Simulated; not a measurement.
# CoO: equation of state with PBEsol

CoO:

```
Co O
1.0
     0.00000    2.13150    2.13150
     2.13150    0.00000    2.13150
     2.13150    2.13150    0.00000
Co O
1 1
Direct
  0.00000 0.00000 0.00000
  0.50000 0.50000 0.50000
```

```
Program             : unnamed code
Task                : equation of state
Functional          : PBEsol
Potentials or basis : built-in PAW
Cutoff              : 420 eV
Density cutoff      : 1680 eV
k mesh              : 11 × 11 × 11
Occupations         : fermi-dirac, width 0.05 eV
Spin                : collinear spin, ferromagnetic start
Starting moments    : [2.0, 0.0] μB
```

```yaml
Equilibrium_volume: "9.07 Å³/atom (rough: see the caveat)"
Bulk_modulus: 177 GPa (rough)
```

Energy against volume, from the lowest point:
| volume (Å³/atom) | energy (meV/atom) |
| --- | --- |
| 9.103 | 0.00 |
| 9.297 | 3.05 |
| 9.490 | 10.39 |
| 9.684 | 21.51 |
| 9.878 | 36.37 |
| 10.071 | 54.58 |
| 10.265 | 75.93 |

All runs of the series together: 18 s on 2 threads of Arm Neoverse V1 (shared host).

Caveat: the fit is doubtful: noisy points or a state that changes with volume; the minimum lies near or beyond the end of the volumes run.
